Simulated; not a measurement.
## YC₂ under pressure

Level of theory: DFT PBEsol, scalar-relativistic, plane waves, PAW. Cutoff 420 eV, 16×16×16 k-points (Γ-centred), Fermi-Dirac smearing of 0.15 eV. No spin polarisation. Phonons by linear response, acoustic sum rule imposed.

Equilibrium structure at this level:
```yaml
crystal:
  lattice:
    - [-1.81217, 1.81217, 3.07640]
    - [1.81217, -1.81217, 3.07640]
    - [1.81217, 1.81217, -3.07640]
  atoms:
    - { symbol: Y, position: [0.00000, 0.00000, 0.00000] }
    - { symbol: C, position: [0.39438, 0.39438, 0.00000] }
    - { symbol: C, position: [0.60562, 0.60562, 0.00000] }
```

In a metal, frequencies and elastic constants depend on the k mesh and the smearing, soft modes and shear constants most.

Optical modes at Γ (cm⁻¹) at zero pressure: 338, 398, 450, 1645.

Problem. Under hydrostatic pressure the same modes lie at 354, 412, 461, 1652 cm⁻¹. What is the pressure, and how much has the cell shrunk?

Solution. 3 GPa; the volume is 2.4 % smaller.

Cost: of two timed runs behind this (PBEsol phonon), the shorter took 2.4 min of wall time and the longer 2.9 min, on one thread of Arm Neoverse V1 or Arm Neoverse V2. The hosts were shared, and the program was a development build.
